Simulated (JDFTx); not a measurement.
# Ag2S (Fm-3m) in JDFTx: relaxation of cell and atoms with RPBE

Aim: the relaxation of cell and atoms of Ag2S with RPBE.

Everything below comes from runs of JDFTx 1.7.0 (patched build). Logs are shortened: lines on timing, memory, paths and dates and some standing lists are left out, and cuts for length are marked. The log counts tension as positive stress, the text compression.

## Step 1: The structure

The structure is cubic, space group Fm-3m (No. 225). The conventional cell has a = 6.248 Å, b = 6.248 Å, c = 6.248 Å, α = 90.00°, β = 90.00°, γ = 90.00°. Around Ag (site symmetry -43m) lie 4 S at 2.71 Å. Around S (site symmetry m-3m) lie 8 Ag at 2.71 Å.

The cell is a database's computed one.

## Step 2: Relaxation of cell and atoms, RPBE

Contents of Ag2S.in:

```
lattice Face-Centered Cubic 11.8069634732
coords-type Lattice
ion Ag     0.2500000000     0.2500000000     0.2500000000 1
ion Ag     0.7500000000     0.7500000000     0.7500000000 1
ion S      0.0000000000     0.0000000000     0.0000000000 1

ion-species pseudo/Ag.upf
ion-species pseudo/S.upf
elec-cutoff 41 328
elec-ex-corr gga-x-rpbe gga-c-pbe
kpoint-folding 7 7 7
elec-smearing Fermi 0.0018374661
elec-n-bands 30
electronic-SCF nIterations 100 energyDiffThreshold 1e-09
electronic-minimize nIterations 30 energyDiffThreshold 1e-7
forces-output-coords Cartesian
lattice-minimize nIterations 40 energyDiffThreshold 1e-6

dump-name run.$VAR
dump End Ecomponents EigStats BandEigs Kpoints Forces Stress
```

Potentials or basis: PseudoDojo-SR-PBE-0.5-standard.

Started as:

```console
$ jdftx -c 1 -i Ag2S.in -o Ag2S.out
```

The log of the run:

```text
*************** JDFTx 1.7.0 (patched build) ***************

Input parsed successfully to the following command list (including defaults):
[... the input with its defaults ...]

---------- Setting up symmetries ----------

Found 48 point-group symmetries of the bravais lattice
Found 48 space-group symmetries with basis
Applied RMS atom displacement 0 bohrs to make symmetries exact.

---------- Initializing the Grid ----------
R =
[            0      5.90348      5.90348  ]
[      5.90348            0      5.90348  ]
[      5.90348      5.90348            0  ]
unit cell volume = 411.486
G =
[  -0.532159   0.532159   0.532159  ]
[   0.532159  -0.532159   0.532159  ]
[   0.532159   0.532159  -0.532159  ]
Minimum fftbox size, Smin = [  72  72  72  ]
Chosen fftbox size, S = [  72  72  72  ]

---------- Initializing tighter grid for wavefunction operations ----------
R =
[            0      5.90348      5.90348  ]
[      5.90348            0      5.90348  ]
[      5.90348      5.90348            0  ]
unit cell volume = 411.486
G =
[  -0.532159   0.532159   0.532159  ]
[   0.532159  -0.532159   0.532159  ]
[   0.532159   0.532159  -0.532159  ]
Minimum fftbox size, Smin = [  52  52  52  ]
Chosen fftbox size, S = [  54  54  54  ]

---------- Exchange Correlation functional ----------
Initialized LibXC exchange functional 'Hammer, Hansen, and Norskov'
Initialized LibXC correlation functional 'Perdew, Burke & Ernzerhof'

---------- Setting up pseudopotentials ----------
Width of ionic core gaussian charges (only for fluid interactions / plotting) set to 0

Reading pseudopotential file 'pseudo/Ag.upf':
  'Ag' pseudopotential, 'PBE' functional
  Generated using ONCVPSP code by D. R. Hamann
  19 valence electrons, 4 orbitals, 6 projectors, 1001 radial grid points, with lMax = 2
    4S    l: 0   occupation:  2.0   eigenvalue: -3.493089
    4P    l: 1   occupation:  6.0   eigenvalue: -2.152308
    4D    l: 2   occupation: 10.0   eigenvalue: -0.273545
    5S    l: 0   occupation:  1.0   eigenvalue: -0.161880
  Core radius for overlap checks: 1.53 bohrs.

Reading pseudopotential file 'pseudo/S.upf':
  'S' pseudopotential, 'PBE' functional
  Generated using ONCVPSP code by D. R. Hamann
  6 valence electrons, 2 orbitals, 6 projectors, 1001 radial grid points, with lMax = 2
    3S    l: 0   occupation:  2.0   eigenvalue: -0.634163
    3P    l: 1   occupation:  4.0   eigenvalue: -0.257567
  Core radius for overlap checks: 1.43 bohrs.

Initialized 2 species with 3 total atoms.

Folded 1 k-points by 7x7x7 to 343 k-points.

---------- Setting up k-points, bands, fillings ----------
Reduced to 20 k-points under symmetry.
[... 100 lines left out ...]
     Etot =     -305.0075726845427084
       TS =        0.0000456493681761
-------------------------------------
        F =     -305.0076183339108979

LatticeMinimize: Iter:   0  F: -305.007618333910898  |grad|_K:  7.996e-03

#--- Lowdin population analysis ---
# oxidation-state Ag +0.507 +0.507
# oxidation-state S -0.801

-------- Electronic minimization -----------
Will mix electronic density at each iteration.
	FillingsUpdate:  mu: +0.414674489  nElectrons: 44.000000
	FillingsUpdate:  mu: +0.413431216  nElectrons: 44.000000
SCF: Cycle:  0   F: -305.007679643452434   dF: -3.301e-07   |Residual|: 7.312e-04   |deigs|: 1.334e-05
	FillingsUpdate:  mu: +0.413436740  nElectrons: 44.000000
SCF: Cycle:  1   F: -305.007680669912247   dF: -1.026e-06   |Residual|: 7.417e-05   |deigs|: 1.713e-04
	FillingsUpdate:  mu: +0.413434062  nElectrons: 44.000000
SCF: Cycle:  2   F: -305.007680697328794   dF: -2.742e-08   |Residual|: 7.171e-05   |deigs|: 2.081e-05
	FillingsUpdate:  mu: +0.413430258  nElectrons: 44.000000
SCF: Cycle:  3   F: -305.007680700414028   dF: -3.085e-09   |Residual|: 2.107e-05   |deigs|: 1.606e-05
	FillingsUpdate:  mu: +0.413431684  nElectrons: 44.000000
SCF: Cycle:  4   F: -305.007680701555785   dF: -1.142e-09   |Residual|: 6.038e-06   |deigs|: 8.661e-06
	FillingsUpdate:  mu: +0.413432011  nElectrons: 44.000000
SCF: Cycle:  5   F: -305.007680701701588   dF: -1.458e-10   |Residual|: 5.497e-06   |deigs|: 7.446e-06
	FillingsUpdate:  mu: +0.413432493  nElectrons: 44.000000
SCF: Cycle:  6   F: -305.007680701765139   dF: -6.355e-11   |Residual|: 8.888e-07   |deigs|: 7.909e-06
SCF: Converged (|Delta E|<1.000000e-09 for 2 iters).

Setting wave functions to eigenvectors of Hamiltonian
LatticeMinimize: 	Wolfe criterion not satisfied: alpha: 1  (E-E0)/|gdotd0|: -0.975461  gdotd/gdotd0: 0.952785 (taking cubic step)

-------- Electronic minimization -----------
Will mix electronic density at each iteration.
	FillingsUpdate:  mu: +0.413432493  nElectrons: 44.000000
	FillingsUpdate:  mu: +0.410955082  nElectrons: 44.000000
SCF: Cycle:  0   F: -305.007792427539414   dF: -1.334e-06   |Residual|: 1.449e-03   |deigs|: 6.999e-06
	FillingsUpdate:  mu: +0.410965128  nElectrons: 44.000000
SCF: Cycle:  1   F: -305.007796475316809   dF: -4.048e-06   |Residual|: 1.482e-04   |deigs|: 3.368e-04
	FillingsUpdate:  mu: +0.410959579  nElectrons: 44.000000
SCF: Cycle:  2   F: -305.007796583293327   dF: -1.080e-07   |Residual|: 1.423e-04   |deigs|: 2.931e-05
	FillingsUpdate:  mu: +0.410952428  nElectrons: 44.000000
SCF: Cycle:  3   F: -305.007796595190825   dF: -1.190e-08   |Residual|: 3.943e-05   |deigs|: 2.734e-05
	FillingsUpdate:  mu: +0.410955011  nElectrons: 44.000000
SCF: Cycle:  4   F: -305.007796599428957   dF: -4.238e-09   |Residual|: 1.181e-05   |deigs|: 9.132e-06
	FillingsUpdate:  mu: +0.410955665  nElectrons: 44.000000
SCF: Cycle:  5   F: -305.007796599962489   dF: -5.335e-10   |Residual|: 1.015e-05   |deigs|: 4.408e-06
	FillingsUpdate:  mu: +0.410956468  nElectrons: 44.000000
[... 187 lines left out ...]
-------- Electronic minimization -----------
Will mix electronic density at each iteration.
	FillingsUpdate:  mu: +0.388611795  nElectrons: 44.000000
	FillingsUpdate:  mu: +0.388605469  nElectrons: 44.000000
SCF: Cycle:  0   F: -305.008294446280672   dF: -2.728e-12   |Residual|: 9.012e-07   |deigs|: 1.091e-07
	FillingsUpdate:  mu: +0.388605344  nElectrons: 44.000000
SCF: Cycle:  1   F: -305.008294446320576   dF: -3.990e-11   |Residual|: 2.264e-06   |deigs|: 5.967e-07
SCF: Converged (|Delta E|<1.000000e-09 for 2 iters).

Setting wave functions to eigenvectors of Hamiltonian
LatticeMinimize: 	Wolfe criterion not satisfied: alpha: 1  (E-E0)/|gdotd0|: -4.84934  gdotd/gdotd0: 6.20237 (taking cubic step)

-------- Electronic minimization -----------
Will mix electronic density at each iteration.
	FillingsUpdate:  mu: +0.388605344  nElectrons: 44.000000
	FillingsUpdate:  mu: +0.388599165  nElectrons: 44.000000
SCF: Cycle:  0   F: -305.008294446637819   dF: -6.821e-12   |Residual|: 2.343e-06   |deigs|: 2.257e-07
	FillingsUpdate:  mu: +0.388599337  nElectrons: 44.000000
SCF: Cycle:  1   F: -305.008294446658283   dF: -2.046e-11   |Residual|: 2.654e-06   |deigs|: 6.542e-07
SCF: Converged (|Delta E|<1.000000e-09 for 2 iters).
[... 29 lines left out ...]
# Energy components:
   Eewald =     -193.3882693791703673
       EH =       95.5001832732817775
     Eloc =     -281.5214507703315689
      Enl =       -2.4699016371565592
      Exc =      -49.5625000331156755
 Exc_core =       16.1088630331026650
       KE =      110.3248258819911598
-------------------------------------
     Etot =     -305.0082496313985985
       TS =        0.0000448152596929
-------------------------------------
        F =     -305.0082944466582831

LatticeMinimize: Iter:   4  F: -305.008294446658283  |grad|_K:  2.301e-06  alpha:  1.770e+00  linmin:  1.000e+00
LatticeMinimize: Converged (|Delta F|<1.000000e-06 for 2 iters).

#--- Lowdin population analysis ---
# oxidation-state Ag +0.503 +0.503
# oxidation-state S -0.803

Dumping 'run.eigStats' ...
	eMin: -2.957223 at state 0 ( [ +0.000000 +0.000000 +0.000000 ] spin 0 )
	HOMO: +0.386134 at state 0 ( [ +0.000000 +0.000000 +0.000000 ] spin 0 )
	mu  : +0.388599
	LUMO: +0.397286 at state 1 ( [ +0.000000 +0.000000 +0.142857 ] spin 0 )
	eMax: +0.859593 at state 10 ( [ +0.000000 +0.285714 +0.285714 ] spin 0 )
	HOMO-LUMO gap: +0.011152
	Optical gap  : +0.015455 at state 1 ( [ +0.000000 +0.000000 +0.142857 ] spin 0 )
Done!
[note: the HOMO, LUMO and gaps printed at the end count levels as full or empty at half filling, so they show a gap where a level is partly filled]
```

It took 7 min on 1 thread of Intel Xeon Platinum 8488C (Sapphire Rapids), shared host; peak memory 0.21 GiB.

Results:

- Free energy: -8299.6985 eV
- Relaxed volume: 21.15 Å³/atom
- Relaxed cell: a = 4.477 Å, b = 4.477 Å, c = 4.477 Å, α = 60.00°, β = 60.00°, γ = 60.00°
- Space group after relaxing (to 0.05 Å): Fm-3m (No. 225)
- Energy gained by relaxing: 6.1 meV/atom
- Ionic steps: 5
- Pressure after relaxing: 0.0 GPa
- Band gap on the k mesh: none (metal or under the smearing width)
- Loewdin charges: Ag +0.50; S -0.80 e

Step by step:
```
step  energy change (eV)  largest force (eV/Å)  pressure (GPa)  volume (Å³)
   1              0.0000                0.0000            2.46        60.98
   2             -0.0049                0.0000            2.10        61.32
   3             -0.0184                0.0000            0.02        63.44
   4             -0.0184                0.0000            0.00        63.46
   5             -0.0184                0.0000            0.00        63.46
```

Final structure:
```xyz
3
Lattice="0.0000 3.1658 3.1658 3.1658 0.0000 3.1658 3.1658 3.1658 0.0000" Properties=species:S:1:pos:R:3 pbc="T T T"
Ag    1.5829    1.5829    1.5829
Ag    4.7487    4.7487    4.7487
S     0.0000    0.0000    0.0000
```

Levels at points of the mesh, in eV from the Fermi level:
```tsv
k point	band 19	band 20	band 21	band 22	band 23	band 24	band 25	band 26
(0.00, 0.00, 0.00)	-2.48	-1.11	-0.07	-0.07	-0.07	4.56	4.56	4.56
```

Caveat: the potentials were made for another functional, which shifts forces and pressure.
